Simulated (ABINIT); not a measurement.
YN in ABINIT: the effect of functional

Crystal: YN.

```
Y N
1.0
     0.00000    2.64799    2.64799
     2.64799    0.00000    2.64799
     2.64799    2.64799    0.00000
Y N
1 1
Direct
  0.00000 0.00000 0.00000
  0.25000 0.25000 0.25000
```

The cell comes from a database or a generator and needn't be the stable form of this composition.

Alike in all runs:

```yaml
Program: ABINIT 10.8.3 (patched build)
Task: single point
Potentials_or_basis: JTH PAW PBE v2.0
Cutoff: 844 eV
k_mesh: 9 × 9 × 9
Occupations: fermi-dirac, width 0.05 eV
Spin: no spin polarisation
```

```csv
functional,gap on the mesh (eV),pressure (GPa)
PBE,2.10,-1.2
LDA,2.02,-7.1
PBEsol,2.00,-4.5
RPBE,2.20,1.1
BLYP,?,?
AM05,2.09,-4.2
r2SCAN,2.46,1.0
SCAN,2.44,0.6
revPBE,2.17,0.5
PW91,2.11,-1.5
WC,1.99,-4.4
```

Question: What does the run with functional BLYP give?

Answer: gap on the mesh 2.32 eV; pressure 2.2 GPa.

Caveats: an odd mesh through Γ misses points on the zone boundary, where band edges often lie; the PAW data sets were made with another functional, which shifts forces and pressure a little (some runs).

Time and hardware: 11 timed runs behind this (inputs of 2 atoms) took 26 to 87 s of wall time each (median 32 s), on one thread of Arm Neoverse V2. Among them: LDA single point, 26 s; RPBE single point, 30 s; BLYP single point, 33 s; SCAN single point, 87 s. The times give a sense of scale, and aren't a controlled comparison. The hosts were shared with other jobs.
